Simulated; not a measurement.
Bands of NbIr$_{3}$

```yaml
crystal:
  lattice:
    - [3.89000, 0.00000, 0.00000]
    - [0.00000, 3.89000, 0.00000]
    - [0.00000, 0.00000, 3.89000]
  atoms:
    - { symbol: Nb, position: [0.00000, 0.00000, 0.00000] }
    - { symbol: Ir, position: [0.00000, 0.50000, 0.50000] }
    - { symbol: Ir, position: [0.50000, 0.00000, 0.50000] }
    - { symbol: Ir, position: [0.50000, 0.50000, 0.00000] }
```

Atoms are numbered in the order listed.

The cell comes from COD entry 1538111, which wasn't checked; take it as a given geometry.

No spin–orbit coupling, which matters for the heavy atoms here.

These are results of DFT, PBE, all-electron LAPW, scalar-relativistic, not measurements.

Numerical set-up: a Γ-centred 9×9×9 k mesh, Fermi–Dirac smearing of 0.03 eV, basis error target 1 meV/atom, no spin polarisation.

Points in fractions of the reciprocal vectors of this cell: Γ (0, 0, 0), X (0, 0.5, 0), M (0.5, 0.5, 0), R (0.5, 0.5, 0.5). The path joins them by straight lines in the order Γ–X–M–Γ–R–X–R–M; legs that retrace an earlier one aren't tabulated. Energies are in eV from the Fermi level.

Task: Metal or insulator at this level of theory?

Result: No gap opens: metallic or semimetallic.

Task: Tabulate bands 72 to 79, counted from the lowest band of the run, along the path.

Result: 
| k (1/Å) | point | band 72 | band 73 | band 74 | band 75 | band 76 | band 77 | band 78 | band 79 |
| --- | --- | --- | --- | --- | --- | --- | --- | --- | --- |
| 0.00 | Γ | -0.42 | 1.05 | 1.69 | 1.69 | 1.69 | 2.52 | 2.52 | 2.52 |
| 0.12 |  | -0.41 | 0.97 | 1.13 | 1.13 | 1.69 | 2.10 | 2.71 | 2.71 |
| 0.23 |  | -0.37 | 0.25 | 0.25 | 0.73 | 1.24 | 1.69 | 2.56 | 2.56 |
| 0.35 |  | -0.65 | -0.65 | -0.33 | 0.21 | 0.34 | 1.69 | 2.09 | 2.09 |
| 0.46 |  | -1.47 | -1.44 | -0.78 | -0.45 | -0.01 | 1.51 | 1.51 | 1.69 |
| 0.58 |  | -1.81 | -1.81 | -1.55 | -0.93 | -0.03 | 0.94 | 0.94 | 1.60 |
| 0.69 |  | -1.98 | -1.62 | -1.62 | -1.40 | 0.02 | 0.48 | 0.48 | 1.26 |
| 0.81 | X | -2.13 | -1.59 | -1.50 | -1.50 | 0.04 | 0.29 | 0.29 | 1.13 |
| 0.92 |  | -2.30 | -1.55 | -1.49 | -1.35 | -0.27 | 0.24 | 0.66 | 1.18 |
| 1.04 |  | -2.58 | -1.48 | -1.45 | -1.13 | -0.64 | 0.10 | 1.18 | 1.28 |
| 1.15 |  | -2.86 | -1.45 | -1.40 | -1.01 | -1.00 | -0.14 | 1.29 | 1.29 |
| 1.27 |  | -3.06 | -1.48 | -1.40 | -1.37 | -1.08 | -0.43 | 1.14 | 1.20 |
| 1.38 |  | -3.10 | -1.74 | -1.68 | -1.35 | -1.31 | -0.73 | 1.04 | 1.06 |
| 1.50 |  | -2.91 | -2.02 | -1.91 | -1.75 | -1.20 | -0.94 | 0.94 | 0.98 |
| 1.62 | M | -2.70 | -2.13 | -2.02 | -2.02 | -1.15 | -1.02 | 0.88 | 0.96 |
| 1.78 |  | -2.92 | -1.99 | -1.86 | -1.48 | -1.31 | -0.81 | 0.99 | 1.08 |
| 1.94 |  | -2.68 | -1.79 | -1.69 | -1.36 | -0.71 | -0.29 | 1.28 | 1.41 |
| 2.10 |  | -2.24 | -2.09 | -1.49 | -0.75 | -0.16 | 0.30 | 1.44 | 1.66 |
| 2.27 |  | -1.46 | -1.22 | -1.13 | -0.09 | -0.06 | 0.86 | 1.71 | 2.06 |
| 2.43 |  | -0.77 | -0.51 | -0.36 | 0.50 | 0.55 | 1.30 | 2.34 | 2.43 |
| 2.59 |  | -0.44 | 0.69 | 0.83 | 0.93 | 1.59 | 1.81 | 2.69 | 2.81 |
| 2.76 | Γ | -0.42 | 1.05 | 1.69 | 1.69 | 1.69 | 2.52 | 2.52 | 2.52 |
| 2.96 |  | -0.51 | 0.47 | 0.47 | 0.78 | 1.55 | 1.56 | 2.73 | 2.73 |
| 3.16 |  | -1.22 | -0.69 | -0.69 | -0.07 | 0.09 | 1.41 | 1.99 | 1.99 |
| 3.36 |  | -2.48 | -1.14 | -1.13 | -0.95 | -0.95 | 1.17 | 1.17 | 1.32 |
| 3.56 |  | -2.55 | -2.14 | -1.57 | -1.44 | -1.44 | 1.06 | 1.06 | 1.24 |
| 3.76 |  | -2.31 | -2.31 | -1.84 | -1.84 | -1.05 | 1.17 | 1.48 | 1.48 |
| 3.96 |  | -2.46 | -1.16 | -0.67 | -0.67 | -0.16 | 1.13 | 1.63 | 1.63 |
| 4.16 | R | -2.50 | -0.45 | 0.33 | 0.33 | 0.33 | 1.11 | 1.11 | 1.11 |
| 4.32 |  | -2.44 | -0.95 | -0.42 | -0.38 | -0.07 | 1.08 | 1.58 | 1.60 |
| 4.48 |  | -2.25 | -2.10 | -1.43 | -1.28 | -0.96 | 0.99 | 1.86 | 1.88 |
| 4.65 |  | -2.52 | -2.28 | -2.17 | -2.04 | -1.26 | 0.85 | 1.71 | 1.94 |
| 4.81 |  | -2.61 | -2.02 | -1.97 | -1.83 | -0.87 | 0.73 | 1.33 | 1.64 |
| 4.97 |  | -2.72 | -1.76 | -1.54 | -1.22 | -0.83 | 0.74 | 0.86 | 1.45 |
| 5.14 |  | -2.39 | -1.57 | -1.52 | -1.20 | -0.51 | 0.45 | 0.67 | 1.23 |
| 5.30 | X | -2.13 | -1.59 | -1.50 | -1.50 | 0.04 | 0.29 | 0.29 | 1.13 |
| 6.44 | R | -2.50 | -0.45 | 0.33 | 0.33 | 0.33 | 1.11 | 1.11 | 1.11 |
| 6.56 |  | -2.45 | -0.70 | -0.10 | -0.10 | 0.08 | 1.04 | 1.47 | 1.47 |
| 6.67 |  | -2.33 | -1.30 | -0.79 | -0.79 | -0.49 | 0.81 | 1.90 | 1.90 |
| 6.79 |  | -2.12 | -2.01 | -1.51 | -1.51 | -1.16 | 0.47 | 1.95 | 1.95 |
| 6.90 |  | -2.68 | -2.13 | -2.13 | -1.85 | -1.80 | 0.04 | 1.67 | 1.67 |
| 7.02 |  | -2.62 | -2.32 | -2.23 | -2.23 | -1.55 | -0.41 | 1.33 | 1.33 |
| 7.13 |  | -2.62 | -2.30 | -2.09 | -2.09 | -1.27 | -0.82 | 1.05 | 1.06 |
| 7.25 | M | -2.70 | -2.13 | -2.02 | -2.02 | -1.15 | -1.02 | 0.88 | 0.96 |

Timing: the run behind this (4 atoms in its input) needed 2.8 min (wall time) on one thread of Arm Neoverse V1. The command was `dft run input.yaml --threads 1 --pin off --max-ram 3072MiB --backend cpu --events-out ev --progress --plain --runs-dir out`. The host was shared with other jobs. The program was a development build.
